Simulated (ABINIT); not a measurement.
# Sr3SnO (Pm-3m) in ABINIT: reference runs

Aim: a first look at Sr3SnO with PBE, on the cell as given and on a disturbed one.

Everything below comes from runs of ABINIT 10.8.3 (patched build). Logs are shortened: lines on timing, memory, paths and dates and some standing lists are left out, and cuts for length are marked. The log counts tension as positive stress, the text compression.

## (1) The structure

It takes space group Pm-3m (No. 221, cubic). Conventional cell: a = 5.120 Å, b = 5.120 Å, c = 5.120 Å, α = 90.00°, β = 90.00°, γ = 90.00°. Sn (site symmetry m-3m) has 12 Sr at 3.62 Å as nearest neighbours. Sr (site symmetry 4/mmm) has 2 O at 2.56 Å as nearest neighbours. Around O (site symmetry m-3m) lie 6 Sr at 2.56 Å.

## (2) Single point, PBE

run.abi

```
# Pseudopotentials
pp_dirpath "./"
pseudos "Sn.GGA_PBE-JTH.xml, Sr.GGA_PBE-JTH.xml, O.GGA_PBE-JTH.xml"

# Structure
acell 9.6753977581 9.6753977581 9.6753977581
rprim
     1.0000000000     0.0000000000     0.0000000000
     0.0000000000     1.0000000000     0.0000000000
     0.0000000000     0.0000000000     1.0000000000
ntypat 3
znucl 50 38 8
natom 5
typat 1 2 2 2 3
xred
     0.0000000000     0.0000000000     0.0000000000
     0.5000000000     0.5000000000     0.0000000000
     0.5000000000     0.0000000000     0.5000000000
     0.0000000000     0.5000000000     0.5000000000
     0.5000000000     0.5000000000     0.5000000000

# Plane-wave basis
ecut 23.0
pawecutdg 45.0

# k points
kptopt 1
ngkpt 5 5 5
nshiftk 1
shiftk 0.0 0.0 0.0

# Exchange and correlation
ixc 11

# Bands and occupations
nband 30
occopt 3
tsmear 0.05 eV

# SCF cycle
nstep 100
tolvrs 1.0e-9

# Output
iomode 3
prtwf 0
prtden 0
prteig 0
prtebands 0
enunit 2
prtvol 2
```

Potentials or basis: JTH PAW PBE v2.0.

Launch:

```sh
> abinit run.abi > log 2>&1
```

run.abo:

```text
.Version 10.8.3 of ABINIT
 Symmetries : space group Pm -3 m (#221); Bravais cP (primitive cubic)
================================================================================
 Values of the parameters that define the memory need of the present run
     intxc =       0    ionmov =       0      iscf =      17    lmnmax =      18
     lnmax =       6     mgfft =      45  mpssoang =       3    mqgrid =    3001
     natom =       5  nloc_mem =       2    nspden =       1   nspinor =       1
    nsppol =       1      nsym =      48    n1xccc =       1    ntypat =       3
    occopt =       3   xclevel =       2
       mpw =        4797          nfft =       91125          nkpt =          10
 PAW method is used; the additional fine FFT grid is defined by:
   mgfftf=        60    nfftf =    216000
================================================================================
================================================================================

--------------------------------------------------------------------------------
------------- Echo of variables that govern the present computation ------------
--------------------------------------------------------------------------------
 -outvars: echo values of preprocessed input variables --------
            acell      9.6753977581E+00  9.6753977581E+00  9.6753977581E+00 Bohr
              amu      1.18710000E+02  8.76200000E+01  1.59994000E+01
             ecut      2.30000000E+01 Hartree
           enunit           2
              ixc          11
         kptrlatt        5    0    0      0    5    0      0    0    5
          kptrlen      4.83769888E+01
            natom           5
            nband          30
            ngfft          45      45      45
          ngfftdg          60      60      60
             nkpt          10
            nstep         100
             nsym          48
           ntypat           3
           occopt           3
        pawecutdg      4.50000000E+01 Hartree
         pawxcdev           0
           prtden           0
        prtebands           0
           prteig           0
           prtvol           2
            prtwf           0
          spgroup         221
           tolvrs      1.00000000E-09
           tsmear      1.83746611E-03 Hartree
            typat      1  2  2  2  3
           useylm           1
           xangst      0.0000000000E+00  0.0000000000E+00  0.0000000000E+00
                       2.5599999983E+00  2.5599999983E+00  0.0000000000E+00
                       2.5599999983E+00  0.0000000000E+00  2.5599999983E+00
                       0.0000000000E+00  2.5599999983E+00  2.5599999983E+00
                       2.5599999983E+00  2.5599999983E+00  2.5599999983E+00
            xcart      0.0000000000E+00  0.0000000000E+00  0.0000000000E+00
                       4.8376988791E+00  4.8376988791E+00  0.0000000000E+00
                       4.8376988791E+00  0.0000000000E+00  4.8376988791E+00
                       0.0000000000E+00  4.8376988791E+00  4.8376988791E+00
                       4.8376988791E+00  4.8376988791E+00  4.8376988791E+00
             xred      0.0000000000E+00  0.0000000000E+00  0.0000000000E+00
                       5.0000000000E-01  5.0000000000E-01  0.0000000000E+00
                       5.0000000000E-01  0.0000000000E+00  5.0000000000E-01
                       0.0000000000E+00  5.0000000000E-01  5.0000000000E-01
                       5.0000000000E-01  5.0000000000E-01  5.0000000000E-01
            znucl       50.00000   38.00000    8.00000

================================================================================

 chkinp: Checking input parameters for consistency.

================================================================================
== DATASET  1 ==================================================================

--- !DatasetInfo
iteration_state: {dtset: 1, }
dimensions: {natom: 5, nkpt: 10, mband: 30, nsppol: 1, nspinor: 1, nspden: 1, mpw: 4797, }
cutoff_energies: {ecut:  23.0, pawecutdg:  45.0, }
electrons: {nelect:   5.00000000E+01, charge:   0.00000000E+00, occopt:   3.00000000E+00, tsmear:   1.83746611E-03, }
meta: {optdriver: 0, ionmov: 0, optcell: 0, iscf: 17, paral_kgb: 0, }
...

[... 203 lines left out ...]
 frms,max,avg= 0.0000000E+00 0.0000000E+00   0.000E+00  0.000E+00  0.000E+00 h/b

 cartesian forces (eV/Angstrom) at end:
    1     -0.00000000000000    -0.00000000000000    -0.00000000000000
    2     -0.00000000000000    -0.00000000000000    -0.00000000000000
    3     -0.00000000000000    -0.00000000000000    -0.00000000000000
    4     -0.00000000000000    -0.00000000000000    -0.00000000000000
    5     -0.00000000000000    -0.00000000000000    -0.00000000000000
 frms,max,avg= 0.0000000E+00 0.0000000E+00   0.000E+00  0.000E+00  0.000E+00 e/A
 length scales=  9.675397758100  9.675397758100  9.675397758100 bohr
              =  5.119999996535  5.119999996535  5.119999996535 angstroms
 Fermi (or HOMO) energy (hartree) =   0.23347   Average Vxc (hartree)=  -0.34683
 Eigenvalues (hartree) for nkpt=  10  k points:
 kpt#   1, nband= 30, wtk=  0.00800, kpt=  0.0000  0.0000  0.0000 (reduced coord)
  -1.08688   -1.08221   -1.08221   -0.51965   -0.51965   -0.51965   -0.51936   -0.51936
  -0.44450   -0.43914   -0.43914   -0.43914   -0.42298   -0.42298   -0.42298   -0.41525
  -0.41525   -0.41525   -0.03323    0.10335    0.10335    0.10335    0.22668    0.22668
   0.23558    0.23558    0.23558    0.25484    0.25484    0.25485
      occupation numbers for kpt#   1
   2.00000    2.00000    2.00000    2.00000    2.00000    2.00000    2.00000    2.00000
   2.00000    2.00000    2.00000    2.00000    2.00000    2.00000    2.00000    2.00000
   2.00000    2.00000    2.00000    2.00000    2.00000    2.00000    1.95151    1.95151
   0.48183    0.48183    0.48183    0.00002    0.00002    0.00002
 kpt#   2, nband= 30, wtk=  0.04800, kpt=  0.2000  0.0000  0.0000 (reduced coord)
  -1.08649   -1.08259   -1.08220   -0.51971   -0.51971   -0.51965   -0.51940   -0.51933
  -0.46071   -0.43783   -0.43783   -0.43025   -0.42345   -0.42345   -0.42314   -0.41611
  -0.41611   -0.40536   -0.02691    0.08903    0.10171    0.10171    0.17464    0.21693
   0.21693    0.23872    0.25989    0.25992    0.28474    0.28474
      occupation numbers for kpt#   2
   2.00000    2.00000    2.00000    2.00000    2.00000    2.00000    2.00000    2.00000
[... 68 lines left out ...]
      occupation numbers for kpt#   9
   2.00000    2.00000    2.00000    2.00000    2.00000    2.00000    2.00000    2.00000
   2.00000    2.00000    2.00000    2.00000    2.00000    2.00000    2.00000    2.00000
   2.00000    2.00000    2.00000    2.00000    2.00000    2.00000    2.00000    2.00000
   2.00000    0.00000    0.00000    0.00000    0.00000    0.00000
 kpt#  10, nband= 30, wtk=  0.06400, kpt=  0.4000  0.4000  0.4000 (reduced coord)
  -1.08399   -1.08355   -1.08355   -0.51970   -0.51969   -0.51969   -0.51927   -0.51927
  -0.50154   -0.43523   -0.43486   -0.43486   -0.41718   -0.41718   -0.41619   -0.41490
  -0.41490   -0.36758   -0.00854    0.05565    0.05655    0.05655    0.17675    0.18910
   0.18910    0.27574    0.27574    0.28077    0.33066    0.33075
      occupation numbers for kpt#  10
   2.00000    2.00000    2.00000    2.00000    2.00000    2.00000    2.00000    2.00000
   2.00000    2.00000    2.00000    2.00000    2.00000    2.00000    2.00000    2.00000
   2.00000    2.00000    2.00000    2.00000    2.00000    2.00000    2.00000    2.00000
   2.00000    0.00000    0.00000    0.00000    0.00000    0.00000
 Fermi (or HOMO) energy (eV) =   6.35300   Average Vxc (eV)=  -9.43763
 Eigenvalues (   eV  ) for nkpt=  10  k points:
 kpt#   1, nband= 30, wtk=  0.00800, kpt=  0.0000  0.0000  0.0000 (reduced coord)
 -29.57557  -29.44842  -29.44842  -14.14049  -14.14049  -14.14049  -14.13244  -14.13244
 -12.09559  -11.94960  -11.94960  -11.94960  -11.50981  -11.50981  -11.50981  -11.29962
 -11.29962  -11.29962   -0.90418    2.81240    2.81240    2.81240    6.16825    6.16825
   6.41038    6.41038    6.41038    6.93444    6.93444    6.93475
 kpt#   2, nband= 30, wtk=  0.04800, kpt=  0.2000  0.0000  0.0000 (reduced coord)
 -29.56480  -29.45877  -29.44829  -14.14210  -14.14210  -14.14046  -14.13353  -14.13174
 -12.53646  -11.91404  -11.91404  -11.70760  -11.52255  -11.52255  -11.51412  -11.32284
 -11.32284  -11.03036   -0.73224    2.42268    2.76762    2.76762    4.75226    5.90283
   5.90283    6.49578    7.07194    7.07281    7.74821    7.74821
 kpt#   3, nband= 30, wtk=  0.04800, kpt=  0.4000  0.0000  0.0000 (reduced coord)
 -29.54004  -29.48283  -29.44808  -14.14471  -14.14471  -14.14042  -14.13527  -14.13057
 -12.84933  -11.83983  -11.83983  -11.67169  -11.56406  -11.56406  -11.52106  -11.35619
 -11.35619  -10.63374   -0.39924    1.86185    2.69960    2.69960    3.59156    5.53014
   5.53014    7.25686    7.37560    8.04112    9.03196    9.06842
 kpt#   4, nband= 30, wtk=  0.09600, kpt=  0.2000  0.2000  0.0000 (reduced coord)
 -29.55482  -29.46252  -29.45389  -14.14286  -14.14213  -14.14192  -14.13330  -14.13186
[... 18 lines left out ...]
 kpt#   8, nband= 30, wtk=  0.19200, kpt=  0.4000  0.2000  0.2000 (reduced coord)
 -29.52434  -29.48288  -29.46216  -14.14389  -14.14341  -14.14253  -14.13340  -14.13081
 -13.22932  -11.77110  -11.73722  -11.72339  -11.63239  -11.47597  -11.40396  -11.34230
 -11.33070  -10.39701   -0.26374    1.71943    2.18288    2.24766    4.06969    4.83020
   5.32827    7.75626    7.83714    8.40252    8.67199    8.77671
 kpt#   9, nband= 30, wtk=  0.19200, kpt=  0.4000  0.4000  0.2000 (reduced coord)
 -29.50667  -29.48502  -29.47637  -14.14339  -14.14324  -14.14201  -14.13234  -14.13043
 -13.44649  -11.84162  -11.74470  -11.73959  -11.52407  -11.43724  -11.37596  -11.33457
 -11.28488  -10.18156   -0.18298    1.60396    1.61153    2.14795    4.40962    4.64422
   5.23389    7.78100    8.10837    8.17303    8.71155    8.75821
 kpt#  10, nband= 30, wtk=  0.06400, kpt=  0.4000  0.4000  0.4000 (reduced coord)
 -29.49698  -29.48478  -29.48478  -14.14176  -14.14142  -14.14142  -14.13014  -14.13014
 -13.64749  -11.84332  -11.83324  -11.83324  -11.35212  -11.35212  -11.32499  -11.29007
 -11.29007  -10.00225   -0.23233    1.51424    1.53887    1.53887    4.80953    5.14577
   5.14577    7.50324    7.50324    7.64009    8.99783    9.00024
 Total charge density [el/Bohr^3]
)     Maximum=    4.4219E+00  at reduced coord.    0.0000    0.0000    0.0000
)Next maximum=    4.1903E+00  at reduced coord.    0.0000    0.0000    0.9833
)     Minimum=    6.2345E-03  at reduced coord.    0.5000    0.2000    0.2000
)Next minimum=    6.2345E-03  at reduced coord.    0.2000    0.5000    0.2000
   Integrated=    5.0000E+01

--- !EnergyTerms
iteration_state     : {dtset: 1, }
comment             : Components of total free energy in Hartree
kinetic             :  4.75718655681136E+01
hartree             :  4.79976439934465E+01
xc                  : -3.05478262322754E+01
Ewald energy        : -1.30099774716913E+02
psp_core            :  5.53529996610524E+00
local_psp           : -1.47992154087921E+02
PAW spherical_terms :  2.83461823943646E+01
internal            : -1.79188763115080E+02
'-kT*entropy'       : -9.33857107978785E-05
total_energy        : -1.79188856500791E+02
total_energy_eV     : -4.87597718521869E+03
...

--- !EnergyTermsDC
iteration_state     : {dtset: 1, }
comment             : '"Double-counting" decomposition of free energy'
band_energy         : -1.87164992501203E+01
Ewald energy        : -1.30099774716913E+02
psp_core            :  5.53529996610524E+00
xc_dc               : -4.95010796207700E+01
PAW spherical_terms :  1.35932907900714E+01
internal            : -1.79188762831627E+02
'-kT*entropy'       : -9.33857107978785E-05
total_energy_dc     : -1.79188856217338E+02
total_energy_dc_eV  : -4.87597717750553E+03
...

--- !EnergyTermsWithPAWCore
iteration_state     : {dtset: 1, }
comment             : 'Components of total free energy, including PAW core contributions'
Total energy        : -1.57914566656935E+04
Total energy DC     : -1.57914566654101E+04
Total energy (eV)   : -4.29707426716858E+05
Total energy DC (eV): -4.29707426709144E+05
...

 Cartesian components of stress tensor (hartree/bohr^3)
  sigma(1 1)= -4.52189350E-05  sigma(3 2)=  0.00000000E+00
  sigma(2 2)= -4.52189350E-05  sigma(3 1)=  0.00000000E+00
  sigma(3 3)= -4.52189350E-05  sigma(2 1)=  0.00000000E+00

-Cartesian components of stress tensor (GPa)         [Pressure=  1.3304E+00 GPa]
- sigma(1 1)= -1.33038700E+00  sigma(3 2)=  0.00000000E+00
- sigma(2 2)= -1.33038700E+00  sigma(3 1)=  0.00000000E+00
- sigma(3 3)= -1.33038700E+00  sigma(2 1)=  0.00000000E+00

== END DATASET(S) ==============================================================
================================================================================

 -outvars: echo values of variables after computation  --------
            acell      9.6753977581E+00  9.6753977581E+00  9.6753977581E+00 Bohr
           etotal     -1.7918885622E+02
            fcart     -0.0000000000E+00 -0.0000000000E+00 -0.0000000000E+00
                      -0.0000000000E+00 -0.0000000000E+00 -0.0000000000E+00
                      -0.0000000000E+00 -0.0000000000E+00 -0.0000000000E+00
                      -0.0000000000E+00 -0.0000000000E+00 -0.0000000000E+00
                      -0.0000000000E+00 -0.0000000000E+00 -0.0000000000E+00
           strten     -4.5218934956E-05 -4.5218934956E-05 -4.5218934956E-05
                       0.0000000000E+00  0.0000000000E+00  0.0000000000E+00
           xangst      0.0000000000E+00  0.0000000000E+00  0.0000000000E+00
                       2.5599999983E+00  2.5599999983E+00  0.0000000000E+00
                       2.5599999983E+00  0.0000000000E+00  2.5599999983E+00
                       0.0000000000E+00  2.5599999983E+00  2.5599999983E+00
                       2.5599999983E+00  2.5599999983E+00  2.5599999983E+00
             xred      0.0000000000E+00  0.0000000000E+00  0.0000000000E+00
                       5.0000000000E-01  5.0000000000E-01  0.0000000000E+00
                       5.0000000000E-01  0.0000000000E+00  5.0000000000E-01
                       0.0000000000E+00  5.0000000000E-01  5.0000000000E-01
                       5.0000000000E-01  5.0000000000E-01  5.0000000000E-01
 Calculation completed.
```

Wall time 63 s (1 thread of Intel Xeon Platinum 8488C (Sapphire Rapids), shared host); peak memory 0.18 GiB.

Results:

```
Free energy                                           : -4875.9772 eV
Pressure                                              : 1.3 GPa
Band gap on the k mesh                                : none (metal or under the smearing width)
Valence electrons inside the program's atomic spheres : Sn 11.97; Sr 7.33; O 4.49
```

[end of part 1 of 2]
